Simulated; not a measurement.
**BaAs2Pd2: relaxation of cell and atoms with BLYP**

BaAs2Pd2:

```xyz
5
Lattice="4.3761 0.0000 0.0000 0.0000 4.3761 0.0000 0.0000 0.0000 5.7855" Properties=species:S:1:pos:R:3 pbc="T T T"
Ba    0.0000    0.0000    0.0000
Pd    0.0000    2.1881    2.8927
Pd    2.1881    0.0000    2.8927
As    2.1881    2.1881    1.5927
As    2.1881    2.1881    4.1928
```

The cell is a database's computed one.

* Program: an electronic-structure code
* Task: relaxation of cell and atoms
* Functional: BLYP
* Potentials or basis: built-in PAW
* Cutoff: 420 eV (not typed: the program's choice for these potentials)
* k mesh: 6 × 6 × 5
* Occupations: fermi-dirac, width 0.05 eV
* Spin: no spin polarisation

The relaxed volume is 24.27 Å³/atom, the relaxed cell is a = 4.523 Å, b = 4.523 Å, c = 5.932 Å, α = 90.00°, β = 90.00°, γ = 90.00° and the space group after relaxing (to 0.05 Å) is P4/mmm (No. 123). The energy gained by relaxing is 50.9 meV/atom. The ionic steps are 5 and the pressure after relaxing is 0.0 GPa. The largest force after relaxing is 0.005 eV/Å.

Forces in eV/Å, atoms in the order of the input:
```
Ba   0.000  0.000  0.000
Pd   0.000  0.000  0.000
Pd   0.000  0.000  0.000
As   0.000  0.000  0.005
As   0.000  0.000 -0.005
```

The path:
| step | energy change (eV) | largest force (eV/Å) | volume (Å³) |
| --- | --- | --- | --- |
| 1 | 0.0000 | 1.0071 | 110.80 |
| 2 | -0.2399 | 0.0632 | 124.45 |
| 3 | -0.2519 | 0.0345 | 121.98 |
| 4 | -0.2528 | 0.0052 | 121.36 |
| 5 | -0.2547 | 0.0053 | 121.36 |

Final structure:
```
CELL_PARAMETERS angstrom
4.52325 0.00000 0.00000
0.00000 4.52325 0.00000
0.00000 0.00000 5.93163
ATOMIC_POSITIONS crystal
Ba 0.00000 0.00000 0.00000
Pd 0.00000 0.50000 0.50000
Pd 0.50000 0.00000 0.50000
As 0.50000 0.50000 0.27251
As 0.50000 0.50000 0.72749
```

Run time: 12 s on 2 threads of Intel(R) Xeon(R) 6975P-C (Granite Rapids) (shared host), peak memory 0.54 GiB.

Caveat: the plane-wave basis is chosen anew once the cell has moved, so the energies of steps on either side of that aren't comparable; the PAW data sets come from PBE, with cores solved anew for the run's functional, which leaves a small shift of forces and pressure. Spin-orbit coupling is left out, which matters for the levels of Ba.
